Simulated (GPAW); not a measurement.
NbB2:

```
Nb B
1.0
     3.08600    0.00000    0.00000
    -1.54300    2.67255    0.00000
     0.00000    0.00000    3.30600
Nb B
1 2
Direct
  0.00000 0.00000 0.00000
  0.66667 0.33333 0.50000
  0.33333 0.66667 0.50000
```

- Program: GPAW 26.7.0
- Task: relaxation of cell and atoms
- Functional: PBEsol
- Dispersion: D4
- Potentials or basis: PAW data sets generated in the run's folder for this functional
- Cutoff: 800 eV
- Basis: pw
- k mesh: 7 × 7 × 6
- Occupations: fermi-dirac, width 0.05 eV
- Spin: no spin polarisation

At the start: pressure -4.8 GPa; volume 9.09 Å³/atom.

Task: How do energy, volume and symmetry change on relaxing?

Result: Over 5 steps the energy falls by 2.2 meV/atom and the volume is 8.94 Å³/atom (-1.6 %); space group P6/mmm (No. 191, to 0.05 Å).

Step by step:
| step | energy change (eV) | largest force (eV/Å) | pressure (GPa) | volume (Å³) |
| --- | --- | --- | --- | --- |
| 1 | 0.0000 | 0.0000 | -4.77 | 27.27 |
| 2 | -0.0027 | 0.0000 | -3.64 | 27.16 |
| 3 | -0.0064 | 0.0000 | 0.16 | 26.82 |
| 4 | -0.0064 | 0.0000 | 0.11 | 26.82 |
| 5 | -0.0066 | 0.0000 | -0.03 | 26.83 |

Final structure:
```
Nb B
1.0
     3.07574    0.00000    0.00000
    -1.53787    2.66367    0.00000
     0.00000    0.00000    3.27490
Nb B
1 2
Direct
  0.00000 0.00000 0.00000
  0.66667 0.33333 0.50000
  0.33333 0.66667 0.50000
```

Caveat: the real-space grid changes only in steps as the cell moves; pairwise dispersion overbinds metals, which lowers pressure and volume.

Timing: the PBEsol+D4 cell relaxation behind this (3 atoms in its input) took 84 s of wall time on one thread of Intel Xeon 6975P-C (Granite Rapids). The host was shared, so the time is rough.
